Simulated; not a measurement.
Convergence of CuTe with the plane-wave cutoff

Theory: DFT PBEsol, scalar-relativistic, plane waves, PAW.

```yaml
crystal:
  lattice:
    - [3.08909, 0.00502, 0.01467]
    - [0.00651, 4.11185, 0.00773]
    - [0.03247, 0.01318, 6.87767]
  atoms:
    - { symbol: Cu, position: [0.01259, 0.50659, 0.45851] }
    - { symbol: Cu, position: [0.51029, 0.02194, 0.55653] }
    - { symbol: Te, position: [0.98372, 0.01286, 0.21767] }
    - { symbol: Te, position: [0.51523, 0.46787, 0.78569] }
```

| Quantity | Value |
| --- | --- |
| Γ-centred k-mesh | 10×8×4 |
| occupation rule | Gaussian smearing, 0.1 eV |
| spin treatment | unpolarised |
| valence charge of the PAW sets | Cu 19, Te 16 |

The atoms stay fixed while the plane-wave cutoff is varied. ΔE is the energy extrapolated to zero smearing, less that of the reference run (420 eV). The cell was strained and its atoms displaced at random, so that forces don't vanish. Spin–orbit coupling is left out. Pressure is positive in compression and holds a correction for the finite cutoff (Pulay stress).

| cutoff (eV) | ΔE (meV/atom) | P (GPa) | largest change of a force component (eV/Å) | plane waves at Γ |
| --- | --- | --- | --- | --- |
| 200 | 11317 | -1.41 | 0.361 | 559 |
| 250 | 1634 | 0.27 | 0.176 | 759 |
| 300 | 160 | -0.84 | 0.049 | 1043 |
| 350 | 7.57 | -1.13 | 0.005 | 1309 |
| 420 | 0.00 | -1.16 | 0.000 | 1729 |

Time and hardware: 5 timed runs behind this (PBEsol single point; inputs of 4 atoms) took 7.6 to 16 s of wall time each (median 11 s), on 2 threads (processor not recorded). The program was a development build.
